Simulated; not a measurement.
Li2S:

```
S Li
1.0
     0.00000    2.84450    2.84450
     2.84450    0.00000    2.84450
     2.84450    2.84450    0.00000
S Li
1 2
Direct
  0.00000 0.00000 0.00000
  0.75000 0.75000 0.75000
  0.25000 0.25000 0.25000
```

Program: an electronic-structure code. Alike in all runs: no spin polarisation; cell as given. Hardware: 2 threads of Arm Neoverse V1, with other jobs on the host.

Order these runs on this cell by their wall time, lowest first.
A. task band structure; level PBE; potentials or basis PseudoDojo standard (PBE files); k mesh 8 × 8 × 8; cutoff (eV) 1007; smearing fermi-dirac 0.05 eV; points for each segment of the path 14
B. task band structure; level PBE; potentials or basis SPMS NC; k mesh 8 × 8 × 8; cutoff (eV) 707; smearing fermi-dirac 0.05 eV; points for each segment of the path 14
C. task projected density of states; level RPBE; potentials or basis built-in PAW; k mesh 5 × 5 × 5; cutoff (eV) 420; smearing fermi-dirac 0.05 eV
D. task Born charges and dielectric tensor; level PBEsol; potentials or basis built-in PAW; k mesh 8 × 8 × 8; cutoff (eV) 420; smearing fixed

C (1.3 s), B (3.2 s), A (6.7 s), D (14 s).

Caveats: odd divisions of the mesh miss points on the zone boundary, where band edges often lie, so the gap on the mesh can be too wide (some runs); the density of states is complete only up to the lowest level of the last band computed (some runs).
